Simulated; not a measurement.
Runs of the program on YbAs. Symmetry: Fm-3m, No. 225, cubic system. The conventional cell has a = 5.698 Å, b = 5.698 Å, c = 5.698 Å, α = 90.00°, β = 90.00°, γ = 90.00°. Yb (site symmetry m-3m) is surrounded by 6 As at 2.85 Å. Around As (site symmetry m-3m) lie 6 Yb at 2.85 Å.

| task | level | cell | smearing | gap on the mesh (eV) | pressure (GPa) | moment (μB) | relaxed volume (Å³/atom) |
| --- | --- | --- | --- | --- | --- | --- | --- |
| single point | PBE | as given | gaussian 0.024 eV | none | 3.6 | 0.17 | - |
| relaxation of cell and atoms | PBE+D3(BJ) | relaxed | fermi-dirac 0.05 eV | - | 0.0 | 0.00 | (a) |
| single point | PBE | as given | gaussian 0.022 eV | none | 3.6 | 0.18 | - |
| single point | PBE | as given | gaussian 0.023 eV | none | 3.6 | 0.17 | - |
| single point | PBE | as given | gaussian 0.014 eV | none | 3.6 | 0.18 | - |
| relaxation of cell and atoms | BLYP | relaxed | fermi-dirac 0.05 eV | - | 0.0 | 0.00 | 25.98 |
| single point | PBE | as given | gaussian 0.016 eV | none | 3.6 | 0.18 | - |
| single point | PBE | as given | gaussian 0.027 eV | none | 3.6 | 0.17 | - |
| single point | PBE | as given | gaussian 0.02 eV | none | 3.6 | 0.18 | - |
| single point | PBE | as given | gaussian 0.028 eV | none | 3.6 | 0.17 | - |
| single point | PBE | as given | gaussian 0.013 eV | none | 3.6 | 0.18 | - |
| single point | PBE | as given | gaussian 0.019 eV | none | 3.6 | 0.18 | - |

Alike in all rows: potentials or basis built-in PAW; spin collinear, ferromagnetic start; k mesh 8 × 8 × 8; cutoff (eV) 420.

Q: Estimate the missing entries.

A: (a) 23.31.

Caveats: spin-orbit coupling is left out, which moves the levels of the heavy elements; without U or exact exchange the f levels are misplaced, which can close gaps and shift moments and volumes; the plane-wave basis is chosen anew once the cell has moved, so the energies of steps on either side of that aren't comparable (some runs); the starting moments weren't kept (some runs); the volume moved by +12 % from the deposited cell, more than functionals usually miss (some runs); the PAW data sets come from PBE, with cores solved anew for the run's functional, which leaves a small shift of forces and pressure (some runs).

A k mesh can miss the band edges, and the runs leave out spin-orbit coupling on As, Yb.

A gap of «none» marks a metal or a gap under the smearing width.

Wall time of the runs with 2 atoms in the input: PBE single point (10 runs), 3.6 to 4.4 s each; PBE+D3(BJ) cell relaxation, 11 s; BLYP cell relaxation, 15 s. They ran on 2 threads of Arm Neoverse V1. Launch command: `dft run input.yaml --threads 2 --pin off --max-ram 5632MiB --backend cpu --events-out ev --progress --plain --runs-dir out`. This isn't a like-for-like benchmark. The hosts were shared, so the times are rough. The program was a development build.
